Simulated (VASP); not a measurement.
A run of VASP 6.6.1 is set up as follows.

File INCAR:

```
PREC = Accurate
ENCUT = 520
EDIFF = 1E-7
ISMEAR = 0
SIGMA = 0.05
LREAL = F
LASPH = T
NELM = 100
ALGO = Normal
ISIF = 2
LWAVE = F
LCHARG = F
ISPIN = 2
MAGMOM = 0 0 0 0
LORBIT = 11
LMAXMIX = 4
LDAU = T
LDAUTYPE = 2
LDAUL = 2 -1
LDAUU = 4 0
LDAUJ = 0 0
LDAUPRINT = 1
```

Contents of KPOINTS:

```
regular mesh
0
Gamma
  6 6 4
```

Contents of POSCAR:

```
NiS
1.0
    3.4250012100      0.0000000000      0.0000000000
   -1.7125006100      2.9661380600      0.0000000000
    0.0000000000      0.0000000000      5.3399998700
Ni S
2 2
Direct
    0.0000000000      0.0000000000      0.0000000000
    0.0000000000      0.0000000000      0.5000000000
    0.3333333333      0.6666666667      0.2500000000
    0.6666666667      0.3333333333      0.7500000000
```

Potentials or basis: VASP PAW LDA potentials, release 64 (Ni, S).

Launch:

```console
$ cat potpaw_LDA.64/Ni/POTCAR potpaw_LDA.64/S/POTCAR > POTCAR
$ mpirun -np 1 vasp_std > vasp.out
```

(1) Predict the net moment.

(2) Estimate the pressure.

(3) Estimate the band gap on the k mesh.

## Answers

(1) 0.00 μB per cell.

(2) -16.4 GPa.

(3) none (metal or under the smearing width).

The LDA+U single point behind this (4 atoms in its input) took 34 s on one MPI rank of Intel Xeon Platinum 8488C (Sapphire Rapids). The host was shared with other jobs.
